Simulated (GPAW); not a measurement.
# TaSeS (P3m1) in GPAW: reference runs

How does TaSeS come out in PBEsol? The cell is run as given and disturbed.

Everything below comes from runs of GPAW 26.7.0. Logs are shortened: lines on timing, memory, paths and dates and some standing lists are left out, and cuts for length are marked. The log counts tension as positive stress, the text compression.

### Step 1. Starting point

It takes space group P3m1 (No. 156, trigonal). The conventional cell has a = 3.433 Å, b = 3.433 Å, c = 6.400 Å, α = 90.00°, β = 90.00°, γ = 120.00°. Ta (site symmetry 3m) is surrounded by 3 S at 2.49 Å and 3 Se at 2.62 Å. Se (site symmetry 3m) is surrounded by 3 Ta at 2.62 Å. S (site symmetry 3m) has 3 Ta at 2.49 Å as nearest neighbours.

The cell comes from a database or a generator and needn't be the stable form of this composition.

### Step 2. Single point, PBEsol

Input file run.py:

```python
from ase import Atoms
from ase.dft.bandgap import bandgap
from ase.io import write
from ase.units import Bohr, GPa
from gpaw import GPAW, PW, setup_paths
from gpaw.elf import elf_from_dft_calculation

setup_paths.insert(0, '.')

atoms = Atoms(['Ta', 'Se', 'S'],
              cell=[[3.4333277683, 0.0, 0.0],
                    [-1.7166638842, 2.9733490669, 0.0],
                    [0.0, 0.0, 6.39995]],
              scaled_positions=[[0.0, 0.0, 0.010597],
                                [0.6666666667, 0.3333333333, 0.743908],
                                [0.3333333333, 0.6666666667, 0.245495]],
              pbc=True)

calc = GPAW(mode=PW(600),
            xc='PBEsol',
            kpts={'size': (9, 9, 4), 'gamma': True},
            occupations={'name': 'fermi-dirac', 'width': 0.05},
            nbands=25,
            convergence={'density': 1e-05, 'energy': 1e-05},
            maxiter=150,
            txt='gpaw.txt')
atoms.calc = calc
energy = atoms.get_potential_energy()
forces = atoms.get_forces()
stress = atoms.get_stress()
calc.write('gs.gpw')
write('result.traj', atoms)
print(f'Energy: {energy:.6f} eV')
print('Forces (eV/A):')
print(forces.round(4))
print('Stress (GPa):', (stress / GPa).round(3))
print('Fermi level:', round(calc.get_fermi_level(), 4), 'eV')
print(f'Gap: {bandgap(calc)[0]:.4f} eV, direct: {bandgap(calc, direct=True)[0]:.4f} eV')

# fields on the real-space grid
write('density.cube', atoms, data=calc.get_pseudo_density() * Bohr**3)
write('potential.cube', atoms, data=calc.get_electrostatic_potential())
write('elf.cube', atoms, data=elf_from_dft_calculation(calc).data)
```

Potentials or basis: PAW data sets generated in the run's folder for this functional, pw.

The run is started by

```
$ gpaw-setup -f PBEsol S Se Ta
$ OMP_NUM_THREADS=1 python run.py
```

gpaw.txt:

```text
__  _  _
 | _ |_)|_||  |
 |__||  | ||/\| - 26.7.0

Input parameters:
  mode=PW(ecut=600.0),
  convergence={'density': 1e-05, 'energy': 1e-05},
  kpts=MonkhorstPack(size=(9, 9, 4), gamma=True),
  maxiter=150,
  nbands=25,
  occupations=Occupations(name='fermi-dirac', width=0.05),
  xc=XC(name='PBEsol')

Diagonalizing LCAO Hamiltonian
Converting LCAO to pw mode

            Se

         S

       Ta

Atoms  # Å, Bohr magnetons
|   | symbol |         x |        y |        z |    initial magnetic moments |
|---|--------|-----------|----------|----------|-----------------------------|
| 0 |     Ta |  0.000000 | 0.000000 | 0.067820 | ( 0.0000,  0.0000,  0.0000) |
| 1 |     Se |  1.716664 | 0.991116 | 4.760974 | ( 0.0000,  0.0000,  0.0000) |
| 2 |      S | -0.000000 | 1.982233 | 1.571156 | ( 0.0000,  0.0000,  0.0000) |

Unit cell  # Å
| periodic |         x |        y |        z |  lengths |     angles |
|----------|-----------|----------|----------|----------|------------|
|      yes |  3.433328 | 0.000000 | 0.000000 | 3.433328 |  90.000000 |
|      yes | -1.716664 | 2.973349 | 0.000000 | 3.433328 |  90.000000 |
|      yes |  0.000000 | 0.000000 | 6.399950 | 6.399950 | 120.000000 |

Number of symmetries: 6
Symmetry operations  # r_c * U_cc + t_c -> r_c
|   | kind |            matrix            |
|---|------|------------------------------|
| 0 |  σ   |  1, 1, 0,  0,-1, 0,  0, 0, 1 |
| 1 |  E   |  1, 0, 0,  0, 1, 0,  0, 0, 1 |
| 2 |  C3  |  0, 1, 0, -1,-1, 0,  0, 0, 1 |
| 3 |  σ   |  0,-1, 0, -1, 0, 0,  0, 0, 1 |
| 4 |  σ   | -1, 0, 0,  1, 1, 0,  0, 0, 1 |
| 5 |  C3  | -1,-1, 0,  1, 0, 0,  0, 0, 1 |

BZ-sampling:
  Number of BZ points: 324
  Number of IBZ points: 43

  Monkhorst-Pack size: [9, 9, 4]
  Monkhorst-Pack shift: [0.0, 0.0, 0.125]

K-points  # in reciprocal-cell coordinates
|     |                                coordinates |     weight |
|-----|--------------------------------------------|------------|
|   0 | (  0.00000000,   0.00000000,   0.00000000) | 0.00308642 |
|   1 | (  0.00000000,   0.00000000,   0.25000000) | 0.00617284 |
|   2 | (  0.00000000,   0.00000000,   0.50000000) | 0.00308642 |
|   3 | (  0.11111111,   0.00000000,  -0.25000000) | 0.01851852 |
|   4 | (  0.11111111,   0.00000000,   0.00000000) | 0.01851852 |
|   5 | (  0.11111111,   0.00000000,   0.25000000) | 0.01851852 |
|   6 | (  0.11111111,   0.00000000,   0.50000000) | 0.01851852 |
|   7 | (  0.22222222,  -0.11111111,   0.00000000) | 0.01851852 |
|   8 | (  0.22222222,  -0.11111111,   0.25000000) | 0.03703704 |
|   9 | (  0.22222222,  -0.11111111,   0.50000000) | 0.01851852 |
| ... |                                            |            |
|  42 | (  0.44444444,   0.44444444,   0.50000000) | 0.01851852 |

Plane wave coefficients: 2194
Cutoff: 600.0 eV

Spin-components: 1 (collinear spins)
Bands:           25
Projectors:      16
Spin-degeneracy: 2
Datatype:        complex128

Parallelization:
  kpt:    1
  domain: 1
  band:   1

Density:
  Valence electrons: 25.0
  Components: 1
  Grid points: [20 20 40]
  Charge: 0.0  # |e|

Potential:
  Grid points: [20 20 40]

species:
  Ta:
    name:    Tantalum
    Z:       73.0
    valence: 13
    core:    60
    charge:  0.0  # [|e|]
    compensation charges:
      type: gauss
      rc: 0.42  # [Å]
      lmax: 2
    cutoffs:
      filter: 2.36  # [Å]
      core: 3.45  # [Å]
    projectors
    | kind |    occ | energy [eV] | rcut [Å] |
    |------|--------|-------------|----------|
    |   5s |  2.000 |     -72.818 |    1.365 |
    |   6s |  2.000 |      -5.457 |    1.365 |
    |   5p |  6.000 |     -39.444 |    1.349 |
    |   6p |  0.000 |      -1.369 |    1.349 |
    |   5d |  3.000 |      -3.632 |    1.307 |
    |    d |        |      23.579 |    1.307 |

    Using partial waves for Ta as LCAO basis

  Se:
    name:    Selenium
    Z:       34.0
    valence: 6
    core:    28
    charge:  0.0  # [|e|]
    compensation charges:
      type: gauss
      rc: 0.27  # [Å]
      lmax: 2
    cutoffs:
      filter: 1.77  # [Å]
      core: 2.67  # [Å]
    projectors
    | kind |    occ | energy [eV] | rcut [Å] |
    |------|--------|-------------|----------|
    |   4s |  2.000 |     -17.281 |    0.847 |
    |   4p |  4.000 |      -6.511 |    1.005 |
    |    s |        |       9.930 |    0.847 |
    |    p |        |      20.700 |    1.005 |
    |    d |        |       0.000 |    0.847 |

    Using partial waves for Se as LCAO basis

  S:
    name:    Sulfur
    Z:       16.0
    valence: 6
    core:    10
    charge:  0.0  # [|e|]
    compensation charges:
      type: gauss
      rc: 0.24  # [Å]
      lmax: 2
    cutoffs:
      filter: 1.77  # [Å]
      core: 1.66  # [Å]
    projectors
    | kind |    occ | energy [eV] | rcut [Å] |
    |------|--------|-------------|----------|
    |   3s |  2.000 |     -17.192 |    0.974 |
    |   3p |  4.000 |      -6.978 |    0.979 |
    |    s |        |      10.020 |    0.974 |
    |    p |        |      20.234 |    0.979 |
    |    d |        |       0.000 |    0.900 |

    Using partial waves for S as LCAO basis

Reference energy: -500944.671244  # eV

eigensolver:
  PPCG
  Converge bands: occupied
  niter=2

density mixing:
  MSR1-Mixer
  Pratt-step length: 0.05
  Maximum mixing coefficient: 0.75
  Old densities: 10
  SVD Regularization: 0.005
  Good broyden scale: 1.0
  Trust region scale: 1.0
  Backstep threshold: 4.0
  History deletion threshold: 6.0
  Fourier metric: weight=20.0, sigma=0.015

occupation numbers:
  Fermi-Dirac:
    width: 0.0500  # eV

poisson solver:
  ecut: 4800.0  # eV

xc functional:
  name: PBEsol with 2 nearest neighbor stencil

convergence criteria:
- Maximum integral of absolute [dens]ity change: 1e-05 electrons / valence electron
- Maximum [total energy] change in last 3 cyles: 1e-05 eV / valence electron
- Maximum integral of absolute [eigenst]ate change: 4e-08 eV^2 / valence electron
maximum number of iterations: 150

SCF iterations
|iter     | |      energy | eigst |  dens |
|---------|-|-------------|-------|-------|
|iter:   1| |  -22.031214 | +0.10 |       |
|iter:   2| |  -21.940212 | -1.95 | -1.16 |
|iter:   3| |  -21.632827 | -1.78 | -1.20 |
|iter:   4| |  -21.612155 | -2.68 | -1.60 |
|iter:   5| |  -21.605185 | -3.54 | -1.88 |
|iter:   6| |  -21.604510 | -3.87 | -2.17 |
|iter:   7| |  -21.603907 | -4.79 | -2.76 |
|iter:   8| |  -21.603913 | -5.86 | -3.27 |
|iter:   9| |  -21.603913c| -7.30 | -3.95 |
|iter:  10| |  -21.603913c| -7.49c| -4.50 |
|iter:  11| |  -21.603913c| -8.11c| -5.32c|

Converged in 11 steps
Energy contributions relative to reference atoms: (reference = -500944.671244)

Energy contributions:
  Kinetic:          12.929958
  Coulomb:         -15.754350
  Zero:             -0.150190
  External:          0.000000
  Xc:              -18.621602
  Entropy:          -0.015460
  Spinorbit:         0.000000
  ----------------------------
  Free energy:     -21.611643
  Extrapolated:    -21.603913

dipole moment: (-5.650178, -10.991846, -21.379632)  # |e|*Ang

Fermi level: 7.056
Eigenvalues  # (at kpt = [0.000, 0.000, 0.000])
| band index |      eig [eV] | occ [0-2] |
|------------|---------------|-----------|
|          0 |       -61.578 |     2.000 |
|        ... |               |           |
|          4 |        -7.576 |     2.000 |
|          5 |        -6.079 |     2.000 |
|          6 |         0.567 |     2.000 |
|          7 |         3.610 |     2.000 |
|          8 |         3.610 |     2.000 |
|          9 |         5.578 |     2.000 |
[... 8 lines left out ...]
|         18 |        12.394 |     0.000 |
|         19 |        16.193 |     0.000 |
|        ... |               |           |
|         24 |        20.347 |     0.000 |

No gap
No difference between direct/indirect transitions

Forces  # eV/Ang
|        x |        y |        z |
|----------|----------|----------|
|  0.00000 | -0.00000 | -0.02507 |  # Ta   0
|  0.00000 |  0.00000 |  0.39964 |  # Se   1
| -0.00000 |  0.00000 | -0.37440 |  # S    2

Stress tensor  # eV/Ang^3
|         x |         y |         z |
|-----------|-----------|-----------|
|  0.027128 |  0.000000 | -0.000000 |
|  0.000000 |  0.027128 | -0.000000 |
| -0.000000 | -0.000000 |  0.024875 |

# Writing to gs.gpw (mode='')
```

stdout:

```text
Energy: -21.603913 eV
Forces (eV/A):
[[ 0.     -0.     -0.0251]
 [ 0.      0.      0.3996]
 [-0.      0.     -0.3744]]
Stress (GPa): [ 4.346  4.346  3.985 -0.    -0.     0.   ]
Fermi level: 7.0564 eV
Gap: 0.0000 eV, direct: 0.0000 eV
```

Run time: 36 s. Hardware: 1 thread of Arm Neoverse V2, shared host; peak memory 0.21 GiB.

What came out:

| Quantity | Value |
| --- | --- |
| Free energy | -21.6116 eV |
| Pressure | -4.2 GPa |
| Largest force | 0.400 eV/Å |
| Band gap on the k mesh | none (metal or under the smearing width) |

Forces in eV/Å, atoms in the order of the input:
```
Ta   0.000  0.000 -0.025
Se   0.000  0.000  0.400
S    0.000  0.000 -0.374
```

Caveat: this functional lacks dispersion, which binds the layers, so the pressure and a relaxed spacing across them are unreliable. The run has no spin-orbit coupling, so splittings on Ta are missing.

### Step 3. Single point, PBEsol (atoms moved at random, drawn with an rms of 0.05 Å)

run.py: that of step 2 with these lines changed.

```diff
@@ -3,5 +3,4 @@
 from ase.io import write
-from ase.units import Bohr, GPa
+from ase.units import GPa
 from gpaw import GPAW, PW, setup_paths
-from gpaw.elf import elf_from_dft_calculation
 
@@ -13,5 +12,5 @@
                     [0.0, 0.0, 6.39995]],
-              scaled_positions=[[0.0, 0.0, 0.010597],
-                                [0.6666666667, 0.3333333333, 0.743908],
-                                [0.3333333333, 0.6666666667, 0.245495]],
+              scaled_positions=[[0.023178, 0.015818, 0.010896],
+                                [0.660138, 0.334101, 0.746625],
+                                [0.337111, 0.675477, 0.248532]],
               pbc=True)
@@ -38,6 +37 @@
 print(f'Gap: {bandgap(calc)[0]:.4f} eV, direct: {bandgap(calc, direct=True)[0]:.4f} eV')
-
-# fields on the real-space grid
-write('density.cube', atoms, data=calc.get_pseudo_density() * Bohr**3)
-write('potential.cube', atoms, data=calc.get_electrostatic_potential())
-write('elf.cube', atoms, data=elf_from_dft_calculation(calc).data)
```

Potentials or basis: PAW data sets generated in the run's folder for this functional, pw.

The run is started by

```
$ gpaw-setup -f PBEsol S Se Ta
$ OMP_NUM_THREADS=1 python run.py
```

It took 2 min on 1 thread of Arm Neoverse V2, shared host; peak memory 0.39 GiB.

It converged, with:

| Property | Result |
| --- | --- |
| Free energy | -21.5904 eV |
| Pressure | -4.1 GPa |
| Largest force | 0.611 eV/Å |
| Band gap on the k mesh | none (metal or under the smearing width) |

Forces on the atoms (eV/Å):
```
Ta  -0.441 -0.216  0.363
Se   0.294  0.190  0.181
S    0.148  0.025 -0.544
```

Stress tensor (GPa, compression positive):
```
-4.03  0.26 -0.66
 0.26 -4.56 -0.68
-0.66 -0.68 -3.73
```

Levels at points of the mesh, in eV from the Fermi level:
```
           k point  band 11  band 12  band 13  band 14  band 15  band 16
(0.00, 0.00, 0.00)    -0.41    -0.37     0.04     0.31     0.41     3.75
(0.00, 0.00, 0.50)    -0.45    -0.45     0.28     0.37     0.81     4.01
```

Spin-orbit coupling is left out, which matters for the levels of Ta.
